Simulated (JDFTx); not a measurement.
The system is BaHCl.

```xyz
6
Lattice="4.4080 0.0000 0.0000 0.0000 4.4080 0.0000 0.0000 0.0000 7.2020" Properties=species:S:1:pos:R:3 pbc="T T T"
Ba    2.2040    0.0000    5.6536
Ba    0.0000    2.2040    1.5484
Cl    2.2040    0.0000    2.5207
Cl    0.0000    2.2040    4.6813
H     2.2040    2.2040    0.0000
H     0.0000    0.0000    0.0000
```

```yaml
Program: JDFTx 1.7.0 (patched build)
Task: relaxation of cell and atoms
Functional: PBEsol
Potentials_or_basis: PseudoDojo-SR-PBEsol-0.4.1-standard with smoothed tails
Cutoff: 980 eV
Density_cutoff: 7837 eV
k_mesh: 5 × 5 × 3
Occupations: fermi-dirac, width 0.05 eV
Spin: no spin polarisation
```

At the start: pressure -1.4 GPa; volume 23.32 Å³/atom.

Problem. Where does the relaxation end?

Solution. Over 9 steps the energy falls by 7.4 meV/atom and the volume is 22.37 Å³/atom (-4.1 %); space group P4/nmm (No. 129, to 0.05 Å).

The path:
```csv
step,energy change (eV),largest force (eV/Å),pressure (GPa),volume (Å³)
1,0.0000,0.2835,-1.39,139.94
2,-0.0102,0.2277,-1.27,139.35
3,-0.0407,0.0486,-0.43,135.88
4,-0.0439,0.0156,-0.09,134.60
5,-0.0441,0.0078,-0.04,134.41
6,-0.0442,0.0038,-0.02,134.32
7,-0.0442,0.0023,-0.01,134.29
8,-0.0442,0.0012,-0.01,134.26
9,-0.0442,0.0006,0.00,134.22
```

Final structure:
```
Ba Cl H
1.0
     4.34677    0.00000    0.00000
     0.00000    4.34677    0.00000
     0.00000    0.00000    7.10389
Ba Cl H
2 2 2
Cartesian
  2.1734 0.0000 5.6227
  0.0000 2.1734 1.4812
  2.1734 0.0000 2.4397
  0.0000 2.1734 4.6642
  2.1734 2.1734 0.0000
  0.0000 0.0000 0.0000
```

Caveat: this release of the barium file is off.

Run time: the PBEsol cell relaxation behind this (6 atoms in its input) took 8.4 min of wall time on 2 threads of Arm Neoverse V1. The command was `jdftx -c 2 -i BaHCl.in -o BaHCl.out`. The host was shared with other jobs.
